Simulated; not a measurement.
Working through a reaction energy of CsCdBr3 from CsBr and CdBr2

Program: the Python package of the program (0.2.0).

Notebook, run cell by cell (the value of a cell's last expression is shown):

**Cell 1**
```python
from collections import Counter
import warnings

import dft as az
import numpy as np
```

**Cell 2**
```python
PHASES = {
    "CsCdBr3 P6_3/mmc": (
        [[7.861, 0.0, 0.0], [-3.9305, 6.8078257, 0.0], [0.0, 0.0, 6.726]],
        [
            ("Cs", [2 / 3, 1 / 3, 0.25]),
            ("Cs", [1 / 3, 2 / 3, 0.75]),
            ("Cd", [0.0, 0.0, 0.0]),
            ("Cd", [0.0, 0.0, 0.5]),
            ("Br", [0.1667, 0.8333, 0.25]),
            ("Br", [0.3334, 0.1667, 0.75]),
            ("Br", [0.1667, 0.3334, 0.25]),
            ("Br", [0.8333, 0.1667, 0.75]),
            ("Br", [0.6666, 0.8333, 0.25]),
            ("Br", [0.8333, 0.6666, 0.75]),
        ],
    ),
    "CsBr Pm-3m": (
        [[4.286, 0.0, 0.0], [0.0, 4.286, 0.0], [0.0, 0.0, 4.286]],
        [
            ("Cs", [0.0, 0.0, 0.0]),
            ("Br", [0.5, 0.5, 0.5]),
        ],
    ),
    "CdBr2 R-3m": (
        [[1.975, 1.14026678, 6.22333333], [-1.975, 1.14026678, 6.22333333], [0.0, -2.28053356, 6.22333333]],
        [
            ("Cd", [0.0, 0.0, 0.0]),
            ("Br", [0.25, 0.25, 0.25]),
            ("Br", [0.75, 0.75, 0.75]),
        ],
    ),
}
```

**Cell 3**
```python
def build(vectors, sites):
    crystal = az.Crystal(lattice=az.Lattice.of(vectors))
    for symbol, position in sites:
        crystal = crystal.atom(symbol, position)
    return crystal
```

**Cell 4**
```python
def solve(name, crystal):
    calc = crystal.calculation()
    calc = calc.functional("pbesol")
    calc = calc.basis(510).kpoints(spacing=0.44)
    calc = calc.occupations("fixed")
    calc = calc.stress()
    return calc.run(threads=1)


def counts(outcome):
    return Counter(site.symbol for site in outcome.lattice.sites)
```

**Cell 5**
```python
def volume_per_atom(outcome):
    return abs(np.linalg.det(outcome.lattice.cell_ang)) / len(outcome.lattice.sites)
```

**Cell 6**
```python
warnings.simplefilter("ignore", az.DeckWarning)
```

**Cell 7**
```python
phases = {name: build(*cell) for name, cell in PHASES.items()}
```

**Cell 8**
```python
done = {name: solve(name, crystal) for name, crystal in phases.items()}

# balance the reaction cell by cell
elements = sorted(counts(done["CsCdBr3 P6_3/mmc"]))
matrix = np.array([[counts(done[name])[e] for name in ("CsBr Pm-3m", "CdBr2 R-3m")] for e in elements], float)
x = np.linalg.lstsq(matrix, [counts(done["CsCdBr3 P6_3/mmc"])[e] for e in elements], rcond=None)[0]
energy = done["CsCdBr3 P6_3/mmc"].report["free_energy_ev"] - sum(k * done[name].report["free_energy_ev"] for k, name in zip(x, ("CsBr Pm-3m", "CdBr2 R-3m")))
n = len(done["CsCdBr3 P6_3/mmc"].lattice.sites)
before = sum(k * len(done[name].lattice.sites) * volume_per_atom(done[name]) for k, name in zip(x, ("CsBr Pm-3m", "CdBr2 R-3m"))) / n
print(f"{x[0]:.3f} cells of CsBr Pm-3m + {x[1]:.3f} cells of CdBr2 R-3m -> 1 cell of CsCdBr3 P6_3/mmc")
print(f"reaction energy {1000 * energy / n:+.1f} meV/atom ({96.4853 * energy / n:+.2f} kJ per mole of atoms)")
print(f"volume per atom {before:.3f} -> {volume_per_atom(done['CsCdBr3 P6_3/mmc']):.3f} A^3")
```
Output:
```text
2.000 cells of CsBr Pm-3m + 2.000 cells of CdBr2 R-3m -> 1 cell of CsCdBr3 P6_3/mmc
reaction energy -32.0 meV/atom (-3.09 kJ per mole of atoms)
volume per atom 32.565 -> 35.995 A^3
```

The reaction energy is -32.0 meV an atom, so the product lies below the reactants. The volume per atom goes from 32.565 to 35.995 Å³ (+10.5 %).

Reading the output:
- Of the deposited cell: the entry's cell lengths or inner coordinates differ somewhat from later room-temperature determinations.
- The cells come from databases of deposited and of computed structures, and not all need be stable phases.
- The reactants and the product are the structures named, not necessarily the lowest of each compound, so sign and change of volume hang on that choice. A semilocal functional's error on such energies is often 0.05 to 0.1 eV an atom, and 0.1 to 0.3 eV against gases such as O2 or F2.
- Finished in 23 s on 1 thread of Arm Neoverse N1, with other jobs on the host, peak memory 0.72 GiB.

(Lines on the test bed's own set-up are left out of the output.)
